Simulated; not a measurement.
Wanted: the native input for a run.

```yaml
Task: single point
Functional: PBE
Potentials_or_basis: built-in PAW
Cutoff: "420 eV (not typed: the program's choice for these potentials)"
k_mesh: 10 × 10 × 10
Occupations: gaussian, width 0.013 eV
Spin: collinear spin, ferromagnetic start
Starting_moments: "[0.0, 3.0, 0.0, 0.0] μB"
```

CrPdO2:

```
CELL_PARAMETERS angstrom
1.47206 0.84989 6.01940
-1.47206 0.84989 6.01940
0.00000 -1.69978 6.01940
ATOMIC_POSITIONS crystal
Pd 0.00000 0.00000 0.00000
Cr 0.50000 0.50000 0.50000
O 0.11133 0.11133 0.11133
O 0.88867 0.88867 0.88867
```

The cell is a database's computed one.

One way to write it, as run:

input.yaml

```yaml
crystal:
  lattice:
    - [1.4720562901, 0.8498920953, 6.0193976397]
    - [-1.4720562901, 0.8498920953, 6.0193976397]
    - [0.0, -1.6997841907, 6.0193976397]
  atoms:
    - { symbol: Pd, position: [0.0, 0.0, 0.0] }
    - { symbol: Cr, position: [0.5, 0.5, 0.5], spin: 3.0 }
    - { symbol: O, position: [0.11132591, 0.11132591, 0.11132591] }
    - { symbol: O, position: [0.88867409, 0.88867409, 0.88867409] }
hamiltonian:
  xc: pbe
  pseudopotentials: { kind: paw }
magnetization:
  spin_polarized: true
kpoints:
  mp_grid: { grid: [10, 10, 10] }
scf:
  occupations: { method: gaussian, width: 0.013 }
output:
  forces: true
  stress: true
  eigenvalues: true
```

Potentials or basis: built-in PAW.

Command:

```sh
$ dft run input.yaml --threads 2 --pin off --max-ram 5632MiB --backend cpu --events-out ev --progress --plain --runs-dir out
```

Results of the run:

```yaml
Pressure: 3.7 GPa
Largest_force: 0.146 eV/Å
Band_gap_on_the_k_mesh: none (metal or under the smearing width)
Net_moment: 2.80 μB per cell
Absolute_moment: 2.96 μB per cell
Site_moments: Pd -0.03; Cr +2.31; O +0.01 μB
```

Caveat: the pressure holds a Pulay correction of +0.6 GPa for the finite cutoff; a cell with one magnetic atom can't hold antiferromagnetic order, which such compounds often take; semilocal functionals often make such compounds metallic where correlation or magnetic order opens a gap, which also shifts bond lengths.

Wall time 7.9 s on 2 threads of Intel(R) Xeon(R) Platinum 8488C (Sapphire Rapids), on a shared host, peak memory 0.56 GiB.
